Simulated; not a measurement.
**ZrB: LDA, GGA and meta-GGA on one cell**

How much do pressure and electronic structure of ZrB hang on the functional? The cell is held and solved under LDA, PBEsol, r²SCAN. Some runs scale the volume too.

Computed with an electronic-structure code (DFT, scalar-relativistic, functionals as named in each step, unless a step's input says otherwise).

**1. The system as given**

Symmetry: Fm-3m, No. 225, cubic system. Conventional cell: a = 4.650 Å, b = 4.650 Å, c = 4.650 Å, α = 90.00°, β = 90.00°, γ = 90.00°. Zr (site symmetry m-3m) has 6 B at 2.33 Å in its first shell of neighbours. Around B (site symmetry m-3m) lie 6 Zr at 2.33 Å.

As a file:

```
CELL_PARAMETERS angstrom
0.00000 2.32500 2.32500
2.32500 0.00000 2.32500
2.32500 2.32500 0.00000
ATOMIC_POSITIONS crystal
Zr 0.00000 0.00000 0.00000
B 0.50000 0.50000 0.50000
```

Atoms are numbered in the order of the input: Zr1, B2.

**2. LDA, LAPW**

input.yaml reads:

```yaml
crystal:
  lattice:
    - [0.0, 2.325, 2.325]
    - [2.325, 0.0, 2.325]
    - [2.325, 2.325, 0.0]
  atoms:
    - { symbol: Zr, position: [0.0, 0.0, 0.0] }
    - { symbol: B, position: [0.5, 0.5, 0.5] }
kpoints:
  mp_grid: { grid: [14, 14, 14] }
  band_path:
    path:
      - [0.0, 0.0, 0.0]
      - [0.5, 0.0, 0.5]
      - [0.625, 0.25, 0.625]
      - [0.375, 0.375, 0.75]
      - [0.0, 0.0, 0.0]
      - [0.5, 0.5, 0.5]
      - [0.5, 0.25, 0.75]
      - [0.5, 0.0, 0.5]
    npoints: 5
scf:
  occupations: { method: fermi_dirac, width: 0.05 }
hamiltonian:
  xc: lda
  pseudopotentials: { kind: all_electron, lapw: { basis_error: 0.00025 } }
output:
  forces: true
  stress: true
  eigenvalues: true
```

Command:

```bash
$ dft run input.yaml --threads 1 --pin off --max-ram 2048MiB --backend cpu --events-out ev --progress --plain --runs-dir out
```

What it wrote, cut to the lines that bear on the results:

```text
LAPW: plane waves up to 8.680 Å⁻¹, error target 2.5e-4 eV per atom; small_component_spin mean_spin; B in spheres of 1.000 Å, 5 of its electrons in bands, Dirac shells []; Zr in spheres of 1.325 Å, 30 of its electrons in bands, Dirac shells []
[...]
Pseudopotentials: kind: all_electron
Pseudopotential: Zr, LAPW, valence charge 30, Koelling and Harmon's equation, gaussian nucleus
Pseudopotential: B, LAPW, valence charge 5, Koelling and Harmon's equation, gaussian nucleus
Functional definition: SPW92
[...]
Crystal: 2 atoms, lattice volume = 25.136 Å³
Basis set: ecut = 287.0615009877293 eV, 283 PW (Γ), exchange–correlation at level 2
Bands: 22, of which v1, the nominal top of the filled ones, is band 18 counted from 1 (17 counted from 0)
Symmetry: 48 space group operations
Space group: Fm-3m (ITA 225), of the structure as read, at distance tolerance 2.9e-5 Å
k-points: 104 of 2744
[...]
SCF iter   1: F=—  HF=-98492.305314 eV  |F-HF|=—  |Δ(HF+E_count)|=         —  Δρ=7.48e-2  dr2=1.99e0  ethr=5.70e-3  ⟨swp⟩=2.0  Hψ=15296  notcnv=0
[...]
the basis was enlarged: its passes take 209.7 KiB over the memory plan, 1 of 1 planned eigensolver slots
[...]
SCF iter   9: F=-98491.503071 eV  HF=-98491.503071 eV  |F-HF|=1.47e-9  |Δ(HF+E_count)|=   3.43e-8  Δρ=2.72e-6  dr2=1.02e-9  ethr=4.12e-10  ⟨swp⟩=2.9  Hψ=6825  notcnv=0
[...]
NSCF: frozen V_eff on 36 k-points
SCF converged after 9 iterations
Free energy (F): -98491.503071 eV
[...]
E sigma→0 (E₀):  -98491.498573 eV
Entropy (-TS):   -0.008995 eV (-4.498 meV/atom)
Fermi energy:    16.008710 eV
[...]
--- Forces (eV/Å), atoms counted from 1 ---
  atom   1  Zr    -0.00000000     0.00000000     0.00000000
  atom   2  B      0.00000000    -0.00000000     0.00000000
[...]
--- Stress (GPa, compression-positive) ---
       25.321663       0.000000       0.000000
        0.000000      25.321663      -0.000000
        0.000000      -0.000000      25.321663
  P = ⅓ Tr σ = 25.3217 GPa (253.217 kbar)
--- Band table (eV; the first three rows and the last of 104) ---
  k-point 0: bands = ["-379.0457", "-292.6401", "-292.6401", "-292.6401", "-153.2455", "-150.4589", "-150.4589", "-150.4589", "-150.4443", "-150.4443", "-30.6132", "-8.4060", "-8.4060", "-8.4060", "7.8042", "17.9089", "17.9089", "17.9089", "19.7233", "19.7233", "19.8353", "19.8353"]
[...]
```

Run time: 25 s. Hardware: 1 thread of Arm Neoverse V1, shared host; peak memory 0.41 GiB.

Result: pressure 25.32 GPa; no gap.

**3. LDA, PAW**

input.yaml, as its differences from that of step 2:

```diff
@@ -25,3 +25,3 @@
   xc: lda
-  pseudopotentials: { kind: all_electron, lapw: { basis_error: 0.00025 } }
+  pseudopotentials: { kind: paw }
 output:
@@ -30 +30,2 @@
   eigenvalues: true
+  efg: { contact_densities: true }
```

Command:

```bash
$ dft run input.yaml --threads 1 --pin off --max-ram 2048MiB --backend cpu --events-out ev --progress --plain --runs-dir out
```

What it wrote, cut to the lines that bear on the results:

```text
Zr: output.efg is read without spin–orbit coupling, which moves field gradients at and beside such atoms by some per cent and up to a factor of two; PAW files take it under magnetization.noncollinear and magnetization.spin_orbit
[...]
Pseudopotentials: kind: paw
Pseudopotential: Zr, paw, valence charge 12, recommended cutoff 420 eV (normal)
Pseudopotential: B, paw, valence charge 3, recommended cutoff 420 eV (normal)
[... 1 set-up line as earlier in the session ...]
[...]
Crystal: 2 atoms, lattice volume = 25.136 Å³
Basis set: ecut = 420 eV, 531 PW (Γ)
Bands: 12, of which v1, the nominal top of the filled ones, is band 8 counted from 1 (7 counted from 0)
[... 2 set-up lines as earlier in the session ...]
k-points: 104 of 2744
[...]
Fermi energy:    14.277446 eV
[...]
--- Forces (eV/Å), atoms counted from 1 ---
  atom   1  Zr    -0.00000000     0.00000000     0.00000000
  atom   2  B      0.00000000    -0.00000000     0.00000000
[...]
--- Stress (GPa, compression-positive) ---
       25.276669       0.000000      -0.000000
        0.000000      25.276669       0.000000
       -0.000000      -0.000000      25.276669
  P = ⅓ Tr σ = 25.2767 GPa (252.767 kbar)
--- PAW observables at the nuclei: V_zz in 10²¹ V/m², potentials from the cell's mean, atoms counted from 1 ---
  atom   1  Zr V_zz =    -0.000000   η = 0.0000   by run symmetry: forbidden
            electrostatic potential = -5931.619699 V   contact ρ = 488380.011678 e/Å³
  atom   2  B  V_zz =    -0.000000   η = 0.0000   by run symmetry: forbidden
            electrostatic potential = -334.331960 V   contact ρ = 478.519007 e/Å³
--- Band table (eV; the first three rows and the last of 104) ---
  k-point 0: bands = ["-32.3516", "-10.1429", "-10.1429", "-10.1429", "6.0718", "16.1771", "16.1771", "16.1771", "17.9913", "17.9913", "18.1053", "18.1053"]
[...]
```

Wall time 4.5 s (1 thread of Arm Neoverse V1, shared host); peak memory 0.36 GiB.

Read from it: pressure 25.28 GPa; no gap.

**4. PBEsol, LAPW**

input.yaml, as its differences from that of step 3:

```diff
@@ -24,4 +24,4 @@
 hamiltonian:
-  xc: lda
-  pseudopotentials: { kind: paw }
+  xc: pbesol
+  pseudopotentials: { kind: all_electron, lapw: { basis_error: 0.00025 } }
 output:
@@ -30,2 +30 @@
   eigenvalues: true
-  efg: { contact_densities: true }
```

Command:

```bash
$ dft run input.yaml --threads 1 --pin off --max-ram 2048MiB --backend cpu --events-out ev --progress --plain --runs-dir out
```

What it wrote, cut to the lines that bear on the results:

```text
LAPW: plane waves up to 8.678 Å⁻¹, error target 2.5e-4 eV per atom; small_component_spin mean_spin; B in spheres of 0.994 Å, 5 of its electrons in bands, Dirac shells []; Zr in spheres of 1.331 Å, 30 of its electrons in bands, Dirac shells []
[...]
[... 3 set-up lines as earlier in the session ...]
Functional definition: PBEsol
[...]
Crystal: 2 atoms, lattice volume = 25.136 Å³
Basis set: ecut = 286.9287277305562 eV, 283 PW (Γ), exchange–correlation at level 2
Bands: 22, of which v1, the nominal top of the filled ones, is band 18 counted from 1 (17 counted from 0)
[... 2 set-up lines as earlier in the session ...]
k-points: 104 of 2744
[...]
the basis was enlarged: its passes take 249.2 KiB over the memory plan, 1 of 1 planned eigensolver slots
[...]
SCF iter   9: F=-98545.386045 eV  HF=-98545.386045 eV  |F-HF|=9.90e-10  |Δ(HF+E_count)|=   2.55e-8  Δρ=2.49e-6  dr2=9.10e-10  ethr=3.06e-10  ⟨swp⟩=2.9  Hψ=6834  notcnv=0
[...]
NSCF: frozen V_eff on 36 k-points
SCF converged after 9 iterations
Free energy (F): -98545.386045 eV
[...]
E sigma→0 (E₀):  -98545.381573 eV
Entropy (-TS):   -0.008942 eV (-4.471 meV/atom)
Fermi energy:    16.158328 eV
[...]
--- Forces (eV/Å), atoms counted from 1 ---
  atom   1  Zr    -0.00000000     0.00000000     0.00000000
  atom   2  B      0.00000000    -0.00000000     0.00000000
[...]
--- Stress (GPa, compression-positive) ---
       29.415692      -0.000000      -0.000000
       -0.000000      29.415692      -0.000000
       -0.000000      -0.000000      29.415692
  P = ⅓ Tr σ = 29.4157 GPa (294.157 kbar)
--- Band table (eV; the first three rows and the last of 104) ---
[... band rows left out ...]
[...]
```

Run time: 25 s. Hardware: 1 thread of Arm Neoverse V1, shared host; peak memory 0.41 GiB.

Result: pressure 29.42 GPa; no gap.

**5. PBEsol, PAW**

input.yaml, as its differences from that of step 4:

```diff
@@ -25,3 +25,3 @@
   xc: pbesol
-  pseudopotentials: { kind: all_electron, lapw: { basis_error: 0.00025 } }
+  pseudopotentials: { kind: paw }
 output:
@@ -30 +30,2 @@
   eigenvalues: true
+  efg: { contact_densities: true }
```

Command:

```bash
$ dft run input.yaml --threads 1 --pin off --max-ram 2048MiB --backend cpu --events-out ev --progress --plain --runs-dir out
```

What it wrote, cut to the lines that bear on the results:

```text
Zr: output.efg is read without spin–orbit coupling, which moves field gradients at and beside such atoms by some per cent and up to a factor of two; PAW files take it under magnetization.noncollinear and magnetization.spin_orbit
[...]
[... 4 set-up lines as earlier in the session ...]
[...]
Crystal: 2 atoms, lattice volume = 25.136 Å³
Basis set: ecut = 420 eV, 531 PW (Γ), exchange–correlation on 48×48×48 points (8 copies of the dense FFT grid, shifted against one another)
Bands: 12, of which v1, the nominal top of the filled ones, is band 8 counted from 1 (7 counted from 0)
[... 2 set-up lines as earlier in the session ...]
k-points: 104 of 2744
[...]
Fermi energy:    14.429827 eV
[...]
--- Forces (eV/Å), atoms counted from 1 ---
  atom   1  Zr    -0.00000000     0.00000000     0.00000000
  atom   2  B      0.00000000    -0.00000000    -0.00000000
[...]
--- Stress (GPa, compression-positive) ---
       29.386326      -0.000000      -0.000000
       -0.000000      29.386326      -0.000000
       -0.000000       0.000000      29.386326
  P = ⅓ Tr σ = 29.3863 GPa (293.863 kbar)
--- PAW observables at the nuclei: V_zz in 10²¹ V/m², potentials from the cell's mean, atoms counted from 1 ---
  atom   1  Zr V_zz =    -0.000000   η = 0.0000   by run symmetry: forbidden
            electrostatic potential = -5931.356041 V   contact ρ = 489717.846590 e/Å³
  atom   2  B  V_zz =    +0.000000   η = 0.0000   by run symmetry: forbidden
            electrostatic potential = -334.072179 V   contact ρ = 484.488302 e/Å³
--- Band table (eV; the first three rows and the last of 104) ---
  k-point 0: bands = ["-32.2088", "-9.9823", "-9.9823", "-9.9823", "6.1368", "16.3370", "16.3370", "16.3370", "18.1442", "18.1442", "18.2964", "18.2964"]
[...]
```

It took 5.4 s on 1 thread of Arm Neoverse V1, shared host; peak memory 0.36 GiB.

This run gives: pressure 29.39 GPa; no gap.

**6. PBEsol, LAPW, volume × 1.04**

input.yaml reads:

```yaml
crystal:
  lattice:
    - [0.0, 2.3555956139, 2.3555956139]
    - [2.3555956139, 0.0, 2.3555956139]
    - [2.3555956139, 2.3555956139, 0.0]
  atoms:
    - { symbol: Zr, position: [0.0, 0.0, 0.0] }
    - { symbol: B, position: [0.5, 0.5, 0.5] }
kpoints:
  mp_grid: { grid: [14, 14, 14] }
scf:
  occupations: { method: fermi_dirac, width: 0.05 }
hamiltonian:
  xc: pbesol
  pseudopotentials: { kind: all_electron, lapw: { basis_error: 0.00025 } }
output:
  forces: true
  stress: true
  eigenvalues: true
```

Command:

```bash
$ dft run input.yaml --threads 1 --pin off --max-ram 2048MiB --backend cpu --events-out ev --progress --plain --runs-dir out
```

What it wrote, cut to the lines that bear on the results:

```text
LAPW: plane waves up to 8.570 Å⁻¹, error target 2.5e-4 eV per atom; small_component_spin mean_spin; B in spheres of 1.007 Å, 5 of its electrons in bands, Dirac shells []; Zr in spheres of 1.348 Å, 30 of its electrons in bands, Dirac shells []
[...]
[... 4 set-up lines as earlier in the session ...]
[...]
Crystal: 2 atoms, lattice volume = 26.142 Å³
Basis set: ecut = 279.80159259160735 eV, 283 PW (Γ), exchange–correlation at level 2
Bands: 22, of which v1, the nominal top of the filled ones, is band 18 counted from 1 (17 counted from 0)
[... 1 set-up line as earlier in the session ...]
Space group: Fm-3m (ITA 225), of the structure as read, at distance tolerance 3.0e-5 Å
k-points: 104 of 2744
[...]
the basis was enlarged: its passes take 249.2 KiB over the memory plan, 1 of 1 planned eigensolver slots
[...]
SCF iter   9: F=-98545.537990 eV  HF=-98545.537990 eV  |F-HF|=1.25e-9  |Δ(HF+E_count)|=   3.36e-8  Δρ=2.68e-6  dr2=1.12e-9  ethr=4.04e-10  ⟨swp⟩=2.9  Hψ=6828  notcnv=0
[...]
SCF converged after 9 iterations
Free energy (F): -98545.537990 eV
[...]
E sigma→0 (E₀):  -98545.533411 eV
Entropy (-TS):   -0.009159 eV (-4.580 meV/atom)
Fermi energy:    15.482052 eV
[...]
--- Forces (eV/Å), atoms counted from 1 ---
  atom   1  Zr    -0.00000000     0.00000000     0.00000000
  atom   2  B      0.00000000     0.00000000     0.00000000
[...]
--- Stress (GPa, compression-positive) ---
       19.303271       0.000000      -0.000000
        0.000000      19.303271      -0.000000
       -0.000000      -0.000000      19.303271
  P = ⅓ Tr σ = 19.3033 GPa (193.033 kbar)
--- Band table (eV; the first three rows and the last of 104) ---
[... band rows left out ...]
[...]
```

Wall time 23 s (1 thread of Arm Neoverse V1, shared host); peak memory 0.41 GiB.

This run gives: pressure 19.30 GPa; no gap.

(Continued in part 2 of 2.)
